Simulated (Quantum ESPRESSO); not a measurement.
**SiOs under changes of volume**

One of the cells (12.677 Å³/atom); the others are scaled copies at fixed shape and fractional positions:

```xyz
2
Lattice="2.9378 0.0000 0.0000 0.0000 2.9378 0.0000 0.0000 0.0000 2.9378" Properties=species:S:1:pos:R:3 pbc="T T T"
Os    0.0000    0.0000    0.0000
Si    1.4689    1.4689    1.4689
```

The cell comes from a database or a generator and needn't be the stable form of this composition.

- Program: Quantum ESPRESSO 7.5
- Functional: PBE
- Potentials or basis: SSSP 1.3 efficiency PBE
- Cutoff: 748 eV
- Density cutoff: 5987 eV
- k mesh: 9 × 9 × 9
- Occupations: fermi-dirac, width 0.05 eV
- Spin: no spin polarisation

| volume (Å³/atom) | energy over the lowest point (meV/atom) | pressure (GPa) |
| --- | --- | --- |
| 11.917 | 86.86 | 29.2 |
| 12.170 | 47.31 | 20.7 |
| 12.424 | 20.52 | 13.1 |
| 12.677 | 5.16 | 6.3 |
| 12.931 | 0.00 | 0.2 |
| 13.185 | 3.83 | -5.1 |
| 13.438 | ? | ? |

Question: What does the run at 13.438 Å³/atom give?

Answer: Energy over the lowest point 15.54 meV/atom; pressure -9.8 GPa.

Worked out: A Birch-Murnaghan fit of order 3 (a polynomial in V^(-2/3)) to the other rows has its minimum at 12.94 Å³/atom with B0 = V·E''(V) = 289 GPa and B' = 5.0. It gives 15.67 meV/atom at 13.438 Å³/atom, against the run's 15.54, and -dE/dV = -9.8 GPa, against -9.8.

Energies are extrapolated to zero smearing.

Timing: 7 timed runs behind this (PBE single point; inputs of 2 atoms) took 24 to 32 s of wall time each (median 28 s), on one thread of Intel Xeon Platinum 8375C (Ice Lake). Launch command: `OMP_NUM_THREADS=1 pw.x -in pw.in > pw.out`. The hosts were shared with other jobs.
